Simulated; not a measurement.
# From the elastic tensor of Al2Ru to moduli and sound speeds

Level of theory: DFT PBE, scalar-relativistic, plane waves, PAW. Cutoff 420 eV, 10×10×10 k-points (Γ-centred), Gaussian smearing of 0.01 eV. No spin polarisation.

Symmetry: Fddd, No. 70, orthorhombic system. The conventional cell has a = 4.738 Å, b = 8.053 Å, c = 8.835 Å, α = 90.00°, β = 90.00°, γ = 90.00°. Around Al (site symmetry 2) lie 5 Ru at 2.59 to 2.74 Å and 5 Al at 2.61 to 2.75 Å. Ru (site symmetry 222) has 10 Al at 2.59 to 2.74 Å as nearest neighbours.

Relaxed-ion constants (GPa, on the Cartesian axes of the calculation):
C11 = 333.7, C12 = 69.5, C13 = 102.0, C22 = 310.6, C23 = 83.5, C33 = 365.4, C44 = 69.1, C55 = 115.3, C66 = 95.6 GPa; the others vanish.

Density 6.110 g/cm³; 6 atoms in 84.27 Å³.

The values that follow are for a polycrystal of randomly turned grains, by Hill's mean where one number stands.

With S = C⁻¹: B_V = (C11+C22+C33+2(C12+C13+C23))/9, G_V = (C11+C22+C33−C12−C13−C23+3(C44+C55+C66))/15, 1/B_R = S11+S22+S33+2(S12+S13+S23), 15/G_R = 4(S11+S22+S33−S12−S13−S23)+3(S44+S55+S66); Hill is their mean. Then v_l = √((B+4G/3)/ρ), v_t = √(G/ρ), v_m = [(2/v_t³+1/v_l³)/3]^(−1/3) and Θ = (ħ/k_B)·v_m·(6π²n/V)^(1/3) for n atoms in the volume V; E = 9BG/(3B+G), ν = (3B−2G)/(2(3B+G)) and A^U = 5G_V/G_R + B_V/B_R − 6.

* Bulk modulus, Voigt / Reuss / Hill: 168.9 / 167.2 / 168.0 GPa
* Shear modulus, Voigt / Reuss / Hill: 106.3 / 100.8 / 103.6 GPa
* Young's modulus: 258 GPa
* Poisson ratio: 0.244
* Pugh ratio B/G: 1.62
* Universal anisotropy index: 0.28
* Longitudinal and transverse sound speeds: 7078 and 4117 m/s
* Debye temperature from the mean sound speed: 564 K

Whether Al2Ru exists in this form wasn't checked.

Cost: 1 run of about 15 core-minutes, on Intel Xeon 6975P-C (Granite Rapids) (shared hosts).

Al2Ru comes out stiff, with its anisotropy mainly in shear: the Voigt and Reuss bounds nearly coincide for the bulk modulus but separate for the shear modulus. The softest shear constant is C44, 69.1 GPa, against 115.3 GPa for C55. In this TiSi2-type structure, nearly hexagonal layers are stacked along c, and both constants describe sliding of these layers, in different directions. Their inequality suggests that the stacking offers an easier slip path along b than along a, so the layers' near-hexagonal symmetry does not carry over to the crystal's shear response.

The high shear stiffness relative to the bulk modulus probably reflects directional Al sp–Ru d hybridisation. The Cauchy relations support this only partly, since C12 and C13 lie below C66 and C55, whereas C23 exceeds C44. The Pugh ratio falls on the brittle side of the customary boundary, but this is an empirical indication; fracture and plasticity also depend on surface energies and dislocation motion, which elastic constants don't determine.
